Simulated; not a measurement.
**Fixed-spin-moment curve of GdMnSi**

The cell (6 atoms) is GdMnSi as an experimental structure (space group P4/nmm). Sizeable forces remain on the atoms, so the positions aren't those of the computed minimum. Source: COD entry 1521339; it may be a high-temperature, high-pressure or metastable form.

```yaml
crystal:
  lattice:
    - [4.01600, 0.00000, 0.00000]
    - [0.00000, 4.01600, 0.00000]
    - [0.00000, 0.00000, 7.16000]
  atoms:
    - { symbol: Gd, position: [0.50000, 0.00000, 0.66100] }
    - { symbol: Gd, position: [0.00000, 0.50000, 0.33900] }
    - { symbol: Mn, position: [0.00000, 0.00000, 0.00000] }
    - { symbol: Mn, position: [0.50000, 0.50000, 0.00000] }
    - { symbol: Si, position: [0.50000, 0.00000, 0.22000] }
    - { symbol: Si, position: [0.00000, 0.50000, 0.78000] }
```

Atoms are numbered from 1 in the order listed.

Theory: DFT, PBE+U, PAW, plane waves, scalar-relativistic.

```
Hubbard term (Dudarev form) : U − J = 5 eV on Gd f; U − J = 3.9 eV on Mn d, on Löwdin-orthonormalised all-electron atomic orbitals
Plane-wave cutoff           : 420 eV
k-point mesh                : 6×6×4 (Γ-centred)
Occupations                 : Fermi–Dirac smearing, 0.05 eV
Valence electrons           : 74
```

The total moment includes the space between the atomic spheres.

A static U favours moments and orbital order; the result depends on U and need not be the measured state. The U is a test value, not one fitted to this metal, and a U on a metal's d shells tends to overstate moments.

For a metal this mesh leaves errors of several meV/atom.

Each run fixes N↑ − N↓ and starts with that moment spread in parallel over the Gd, Mn atoms; no search for lower states follows. F is the free energy per cell, and F(lowest) that of the lowest run, the runs with a free moment included. A row is the solution that its start led to, not a proven minimum at that M. The run at M = 0 starts without moments and gives the spin-unpolarised solution; a state with cancelling moments wasn't tried, and may lie lower. The program warns that the SCF threshold is loose for stress, so pressures can be off by 0.1 GPa or more.

The run at M = 15.41 μB took 43 s on 2 threads of Arm Neoverse V1, on a shared host, peak memory 0.69 GiB.

| fixed M (μB/cell) | F − F(lowest) (meV/cell) | moments of Gd1 Gd2 Mn3 Mn4 Si5 Si6 (μB) | absolute moment (μB) | pressure (GPa) |
| --- | --- | --- | --- | --- |
| 0.00 | 25749 | 0.00 0.00 0.00 0.00 0.00 0.00 | 0.00 | -2.0 |
| 3.85 | 12283 | 3.34 3.34 -2.06 -2.06 0.14 0.14 | 14.20 | 2.7 |
| 7.70 | 11646 | 0.69 0.69 3.76 3.76 -0.17 -0.17 | 15.21 | 6.9 |
| 11.56 | 1956 | 7.43 7.43 -2.67 -2.67 0.20 0.20 | 22.60 | 1.4 |
| 15.41 | 3639 | 6.62 6.62 2.11 2.11 -0.26 -0.26 | 20.19 | 1.4 |
| 19.26 | 1167 | 6.70 6.70 3.61 3.61 -0.23 -0.23 | 22.69 | 5.9 |
| 23.11 | 8 | 7.15 7.15 3.95 3.95 -0.11 -0.11 | 23.78 | 9.3 |
| 26.97 | 2118 | 7.57 7.57 4.30 4.30 0.07 0.07 | 27.08 | 15.8 |
| 30.82 | 9264 | 7.88 7.88 4.57 4.57 0.52 0.52 | 30.82 | 26.4 |

The lowest fixed-moment run is the one at M = 23.11 μB (8 meV). With the constraint released: “parallel moments scaled by 0.1, free total moment [Gd1 0.70, Gd2 0.70, Mn3 0.45, Mn4 0.45 μB]” ends at 23.39 μB, 0 meV; “parallel moments, free total moment [Gd1 7.00, Gd2 7.00, Mn3 4.50, Mn4 4.50 μB]” ends at 23.39 μB, 0 meV. No free run was started from the rows with opposed moments, so the zero need not be the lowest state of the cell. At M = 3.85, 7.70, 11.56 μB the absolute moment far exceeds M, as opposite spins partly cancel within or between atoms, so the M = 0 row needn't join the others. The rows don't fall on one smooth curve: runs end on different branches of solutions, so neighbouring rows can't be interpolated.
